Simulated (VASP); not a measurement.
Crystal: TaF3.

```xyz
4
Lattice="3.9012 0.0000 0.0000 0.0000 3.9012 0.0000 0.0000 0.0000 3.9012" Properties=species:S:1:pos:R:3 pbc="T T T"
Ta    0.0000    0.0000    0.0000
F     0.0000    0.0000    1.9506
F     0.0000    1.9506    0.0000
F     1.9506    0.0000    0.0000
```

| Quantity | Value |
| --- | --- |
| Program | VASP 6.6.1 |
| Task | relaxation of cell and atoms |
| Functional | vdW-DF-cx |
| Potentials or basis | VASP PAW PBE potentials, release 64 (Ta_pv, F) |
| Cutoff | 600 eV |
| k mesh | 5 × 5 × 5 |
| Occupations | fermi-dirac, width 0.05 eV |
| Spin | no spin polarisation |

At the start: pressure 22.9 GPa; volume 14.84 Å³/atom.

**Question.** Where does the relaxation end?

**Answer.** Over 4 steps the energy falls by 143.8 meV/atom and the volume is 17.15 Å³/atom (+15.6 %); space group Pm-3m (No. 221, to 0.05 Å).

The path:
```
step  energy change (eV)  largest force (eV/Å)  pressure (GPa)  volume (Å³)
   1              0.0000                0.0000           22.86        59.37
   2             -0.1053                0.0000          -12.12        79.50
   3             -0.5751                0.0000           -0.37        68.81
   4             -0.5753                0.0000           -0.01        68.61
```

Final structure:
```
Ta F
1.0
     4.09388    0.00000    0.00000
     0.00000    4.09388    0.00000
     0.00000    0.00000    4.09388
Ta F
1 3
Direct
  0.00000 0.00000 0.00000
  0.00000 0.00000 0.50000
  0.00000 0.50000 0.00000
  0.50000 0.00000 0.00000
```

Caveat: the volume moved by over 15 % at a fixed basis, so the end points are rough; the PAW data sets were made with another functional, which shifts forces and pressure a little.

Cost: the vdW-DF-cx cell relaxation behind this (4 atoms in its input) took 1.7 min on one MPI rank of AMD EPYC 9R45 (Zen 5). Command: `mpirun -np 1 vasp_std > vasp.out`. The host was shared, so the time is rough.
